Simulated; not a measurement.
Input for the program (plane-wave DFT, PAW):

```yaml
crystal:
  lattice:
    - [7.9972834977, 0.0, 0.0]
    - [0.0, 5.6549333923, 0.0]
    - [0.0, 0.0, 26.6286626233]
  atoms:
    - { symbol: Zn, position: [0.25, 0.5, 0.3004281557] }
    - { symbol: Zn, position: [0.75, 0.5, 0.3004281557] }
    - { symbol: Se, position: [0.5, 0.25, 0.3004281557] }
    - { symbol: Se, position: [0.0, 0.25, 0.3004281557] }
    - { symbol: Zn, position: [0.5, 0.0, 0.375509691] }
    - { symbol: Zn, position: [0.0, 0.0, 0.375509691] }
    - { symbol: Se, position: [0.75, 0.75, 0.375509691] }
    - { symbol: Se, position: [0.25, 0.75, 0.375509691] }
    - { symbol: Zn, position: [0.7517036532, 0.5019661618, 0.4533188892] }
    - { symbol: Zn, position: [0.2486400223, 0.5055811696, 0.4540720502] }
    - { symbol: Se, position: [0.0009363659, 0.2515587954, 0.4511152561] }
    - { symbol: Se, position: [0.4993853326, 0.2547220054, 0.4507365995] }
    - { symbol: Zn, position: [0.0026661973, -0.0532590951, 0.5138332292] }
    - { symbol: Zn, position: [0.4955795873, -0.0647421673, 0.509260829] }
    - { symbol: Se, position: [0.250695293, 0.7234143177, 0.5333050346] }
    - { symbol: Se, position: [0.7487087782, 0.7329694095, 0.5302758378] }
    - { symbol: Cl, position: [0.045825648, 1.1585472182, 0.607273673] }
    - { symbol: C, position: [-0.1273225241, 1.3386202634, 0.6281327137] }
    - { symbol: Cl, position: [-0.3035710987, 1.1610298477, 0.6419287309] }
    - { symbol: Cl, position: [-0.0658874188, 1.5130987143, 0.6797775778] }
    - { symbol: H, position: [-0.160167904, 1.456135403, 0.5968602619] }
basis:
  ecutwfc: 420
kpoints:
  mp_grid: { grid: [2, 3, 1] }
hamiltonian:
  xc: pbe
  dispersion: d3bj
scf:
  occupations: { method: gaussian, width: 0.05 }
output:
  forces: true
  eigenvalues: true
  write_density: true
  volumetric_format: npy
efield:
  axis: 3
  dipole_correction: true
  ramp_width: 0.04
```

Command:
```bash
dft run input.yaml --threads 4 --pin off --max-ram 10240MiB --backend cpu --events-out ev --progress --plain --runs-dir out
```

Computed with an electronic-structure code, DFT PBE+D3(BJ), scalar-relativistic, plane waves, PAW.

Abridged output:

```
Pseudopotentials: kind: paw
Pseudopotential: Zn, paw, valence charge 12, recommended cutoff 420 eV (normal)
Pseudopotential: Se, paw, valence charge 16, recommended cutoff 420 eV (normal)
Pseudopotential: Cl, paw, valence charge 7, recommended cutoff 420 eV (normal)
Pseudopotential: C, paw, valence charge 4, recommended cutoff 420 eV (normal)
Pseudopotential: H, paw, valence charge 1, recommended cutoff 420 eV (normal)
Functional definition: PBE
Crystal: 21 atoms, lattice volume = 1204.257 Å³
Basis set: ecut = 420 eV, 23589 PW (Γ), exchange–correlation on 108×80×360 points (8 copies of the dense FFT grid, shifted against one another)
Bands: 150, of which v1, the nominal top of the filled ones, is band 125 counted from 1 (124 counted from 0)
Symmetry: 1 space group operations
Space group: P1 (ITA 1), of the structure as read, at distance tolerance 1.1e-4 Å
k-points: 4 of 6 (time reversal used)
Initial density: superposition of atomic densities (neutral atoms: chi_scale 0, normalization atom), corrected by the library's trained network
Initial wavefunctions: pseudopotential atomic-orbital guess
Functional: x = pbe(κ = 0.804, μ = 0.21951497), c = pbe(β = 0.06672455)
SCF iter   1: F=—  HF=-73824.161003 eV  |F-HF|=—  |Δ(HF+E_count)|=         —  Δρ=1.10e-3  dr2=4.78e-2  ethr=1.77e-3  p=-0.195 e·Å  D=-2.92e-2 V/Å  ΔV_dip=0.78 eV  dr2_dipole=1.35e-2  V_vac-E_F(+/−)=5.13/4.35 eV  ⟨swp⟩=6.8  Hψ=2502  notcnv=0  defer=37
efield: sawtooth ramp at fractional position 0.9701 (placed from the atoms, in the widest stretch of the axis that holds none; the zero of the levels goes with the place), width 0.0400; the density the first Hamiltonian is built on has a dipole p = -0.195 e·Å; the dipole correction subtracts the counter field D = -2.92e-2 V/Å, which shifts the + side's vacuum level by +0.78 eV against the − side's; the planar-averaged density in the ramp window peaks in size at 5.6e-6 e/Å³
SCF iter   2: F=—  HF=-73824.150894 eV  |F-HF|=—  |Δ(HF+E_count)|=   1.01e-2  Δρ=5.83e-4  dr2=1.03e-2  ethr=1.91e-5  p=-0.098 e·Å  D=-1.47e-2 V/Å  ΔV_dip=0.39 eV  dr2_dipole=2.25e-4  V_vac-E_F(+/−)=4.89/4.50 eV  ⟨swp⟩=2.0  Hψ=1008  notcnv=0  defer=72
SCF iter   3: F=—  HF=-73824.149794 eV  |F-HF|=—  |Δ(HF+E_count)|=   1.10e-3  Δρ=2.99e-4  dr2=1.87e-3  ethr=4.14e-6  p=-0.102 e·Å  D=-1.53e-2 V/Å  ΔV_dip=0.41 eV  dr2_dipole=4.11e-4  V_vac-E_F(+/−)=4.88/4.47 eV  ⟨swp⟩=2.0  Hψ=814  notcnv=0  defer=72
SCF iter   4: F=—  HF=-73824.149976 eV  |F-HF|=—  |Δ(HF+E_count)|=   1.82e-4  Δρ=1.29e-4  dr2=2.83e-4  ethr=7.49e-7  p=-0.079 e·Å  D=-1.19e-2 V/Å  ΔV_dip=0.32 eV  dr2_dipole=1.86e-5  V_vac-E_F(+/−)=4.81/4.49 eV  ⟨swp⟩=2.0  Hψ=862  notcnv=0  defer=72
SCF iter   5: F=—  HF=-73824.150029 eV  |F-HF|=—  |Δ(HF+E_count)|=   5.29e-5  Δρ=5.60e-5  dr2=3.44e-5  ethr=1.13e-7  p=-0.080 e·Å  D=-1.20e-2 V/Å  ΔV_dip=0.32 eV  dr2_dipole=1.10e-6  V_vac-E_F(+/−)=4.81/4.49 eV  ⟨swp⟩=2.0  Hψ=838  notcnv=0  defer=72
SCF iter   6: F=—  HF=-73824.149982 eV  |F-HF|=—  |Δ(HF+E_count)|=   4.62e-5  Δρ=2.01e-5  dr2=4.36e-6  ethr=1.37e-8  p=-0.079 e·Å  D=-1.19e-2 V/Å  ΔV_dip=0.32 eV  dr2_dipole=6.39e-8  V_vac-E_F(+/−)=4.81/4.49 eV  ⟨swp⟩=2.0  Hψ=921  notcnv=0  defer=74
SCF iter   7: F=—  HF=-73824.149984 eV  |F-HF|=—  |Δ(HF+E_count)|=   1.64e-6  Δρ=7.87e-6  dr2=6.93e-7  ethr=1.74e-9  p=-0.079 e·Å  D=-1.18e-2 V/Å  ΔV_dip=0.32 eV  dr2_dipole=6.13e-8  V_vac-E_F(+/−)=4.81/4.49 eV  ⟨swp⟩=2.0  Hψ=838  notcnv=0  defer=74
SCF iter   8: F=-73824.149985 eV  HF=-73824.149984 eV  |F-HF|=1.78e-7  |Δ(HF+E_count)|=   4.28e-7  Δρ=2.49e-6  dr2=6.82e-8  ethr=4.00e-11  p=-0.079 e·Å  D=-1.19e-2 V/Å  ΔV_dip=0.32 eV  dr2_dipole=7.16e-11  V_vac-E_F(+/−)=4.81/4.49 eV  ⟨swp⟩=17.0  Hψ=3784  notcnv=0
SCF 1 converged in 8 iterations: F = -73824.149985 eV  dr2 = 6.82e-8
SCF converged after 8 iterations
Free energy (F): -73824.149985 eV
Harris-Foulkes:  -73824.149984 eV  (|F-HF|=1.78e-7)
Internal energy: -73824.149985 eV  (E = F + TS)
E sigma→0 (E₀):  -73824.149985 eV
Fermi energy:    -0.354590 eV
Dipole field:    D = -0.011860 V/Å  (p = -0.078927 e·Å, saw-weighted, corrected)
Work function:   Φ+ = 4.8072 eV   Φ− = 4.4913 eV
Levels:          The Fermi level and band energies are counted from a zero that moves with the ramp; work functions are not
--- Per-component energies (eV) ---
  E_band       = -5004.928744
  E_kinetic    = 2577.112193
  E_local      = -265427.697802  (includes V_loc(G=0)·N_el)
  E_nonlocal   = 262.195418
  E_hartree    = 130320.417721
  E_xc         = -2303.200577
  E_vxc        = -1629.274987  (∫ρ·V_xc dr)
  E_paw        = -31992.429740  (= ΣΔE_a)
  E_vpaw       = -1423.852955  (= ΣTr[D̂ρ^β])
  E_aug_tail   = -0.008537  (compensation charges beyond the density's cutoff)
  E_efield     = 0.000468  (sawtooth field / dipole correction)
  E_vefield    = -4.246080  (∫n·V_field dr)
  E_ewald      = 92743.824590
  E_disp       = -4.363718  (pairwise vdW)
  E_smearing   =  0.000000  (= −TS)
--- Forces (eV/Å), atoms counted from 1 ---
  atom   1  Zn     0.00018568    -0.95774911     1.01092287
  atom   2  Zn     0.00000741    -0.94318900     1.00886438
  atom   3  Se     0.00133934     0.42904449    -0.92893569
  atom   4  Se    -0.00075565     0.43249161    -0.92049491
  atom   5  Zn    -0.00579700     0.27541171    -0.00022128
  atom   6  Zn     0.00496846     0.26542046     0.01899524
  atom   7  Se     0.00441773     0.24842352    -0.11757779
  atom   8  Se    -0.00297744     0.25232522    -0.06647533
  atom   9  Zn     0.00089602     0.00039241    -0.00174576
  atom  10  Zn    -0.00060215    -0.00006133     0.00027889
  atom  11  Se     0.00088943     0.00066276    -0.00029529
  atom  12  Se    -0.00063549     0.00025307     0.00025440
  atom  13  Zn     0.00345607    -0.00259633     0.00223900
  atom  14  Zn    -0.00399096     0.00025562    -0.00049725
  atom  15  Se     0.00096005     0.00029202    -0.00193372
  atom  16  Se    -0.00003014     0.00229030     0.00115144
  atom  17  Cl    -0.00587177     0.00411224    -0.00423318
  atom  18  C      0.00387940    -0.01340066     0.00067653
  atom  19  Cl     0.00090244     0.00459392     0.00193364
  atom  20  Cl     0.00009396     0.00372521    -0.00134290
  atom  21  H     -0.00134189    -0.00271879    -0.00158198
--- Band table (eV) ---
  k-point 0: bands = ["-47.9788", "-47.9784", "-47.9727", "-47.9720", "-47.9696", "-47.9694", "-47.9692", "-47.9605", "-47.9589", "-47.9553", "-47.9533", "-47.9531", "-47.9520", "-47.9500", "-47.9466", "-47.9442", "-47.9353", "-47.9318", "-47.9254", "-47.9218", "-47.6252", "-47.6195", "-47.6184", "-47.6124", "-47.5935", "-47.5832", "-47.5768", "-47.5708", "-47.5647", "-47.5586", "-47.4299", "-47.4291", "-47.4284", "-47.4276", "-47.3439", "-47.3431", "-47.3235", "-47.3224", "-47.3017", "-47.3007", "-19.5429", "-17.1127", "-16.9836", "-14.1176", "-13.5825", "-13.4933", "-13.4351", "-13.1771", "-13.0168", "-12.8741", "-12.6752", "-12.0303", "-8.4393", "-7.8733", "-7.7454", "-7.6704", "-7.6452", ...
  k-point 1: bands = ["-47.9788", "-47.9784", "-47.9727", "-47.9720", "-47.9696", "-47.9694", "-47.9692", "-47.9605", "-47.9589", "-47.9553", "-47.9533", "-47.9531", "-47.9520", "-47.9500", "-47.9466", "-47.9442", "-47.9353", "-47.9318", "-47.9254", "-47.9218", "-47.6252", "-47.6195", "-47.6184", "-47.6124", "-47.5935", "-47.5832", "-47.5768", "-47.5708", "-47.5647", "-47.5586", "-47.4299", "-47.4291", "-47.4284", "-47.4276", "-47.3439", "-47.3431", "-47.3235", "-47.3224", "-47.3017", "-47.3007", "-19.5350", "-17.1145", "-16.9956", "-13.9289", "-13.6040", "-13.4808", "-13.4254", "-13.3089", "-13.0065", "-12.9493", "-12.6679", "-12.0155", "-8.4557", "-7.8977", "-7.7517", "-7.6558", "-7.6105", ...
  k-point 2: bands = ["-47.9788", "-47.9784", "-47.9727", "-47.9720", "-47.9696", "-47.9694", "-47.9692", "-47.9605", "-47.9589", "-47.9553", "-47.9533", "-47.9531", "-47.9520", "-47.9500", "-47.9466", "-47.9442", "-47.9353", "-47.9318", "-47.9254", "-47.9218", "-47.6252", "-47.6195", "-47.6184", "-47.6124", "-47.5935", "-47.5832", "-47.5768", "-47.5708", "-47.5647", "-47.5586", "-47.4299", "-47.4292", "-47.4284", "-47.4277", "-47.3439", "-47.3431", "-47.3235", "-47.3224", "-47.3017", "-47.3007", "-19.5427", "-17.1135", "-16.9835", "-13.8898", "-13.8773", "-13.4480", "-13.4418", "-13.1205", "-13.0816", "-12.7754", "-12.7752", "-12.0311", "-8.4357", "-7.8787", "-7.7398", "-7.6665", "-7.6605", ...
  k-point 3: bands = ["-47.9788", "-47.9784", "-47.9727", "-47.9720", "-47.9696", "-47.9694", "-47.9692", "-47.9605", "-47.9589", "-47.9553", "-47.9533", "-47.9531", "-47.9520", "-47.9500", "-47.9466", "-47.9442", "-47.9353", "-47.9318", "-47.9254", "-47.9218", "-47.6252", "-47.6195", "-47.6184", "-47.6124", "-47.5935", "-47.5832", "-47.5768", "-47.5708", "-47.5647", "-47.5586", "-47.4299", "-47.4292", "-47.4284", "-47.4277", "-47.3439", "-47.3431", "-47.3235", "-47.3224", "-47.3017", "-47.3007", "-19.5348", "-17.1152", "-16.9956", "-13.7451", "-13.7353", "-13.4933", "-13.4895", "-13.1904", "-13.1396", "-12.8136", "-12.8132", "-12.0120", "-8.4518", "-7.9043", "-7.7462", "-7.6335", "-7.6120", ...
```

The run converged.

The run took 15 s on 4 threads of Intel(R) Xeon(R) 6975P-C (Granite Rapids), on a shared host, peak memory 2.9 GiB.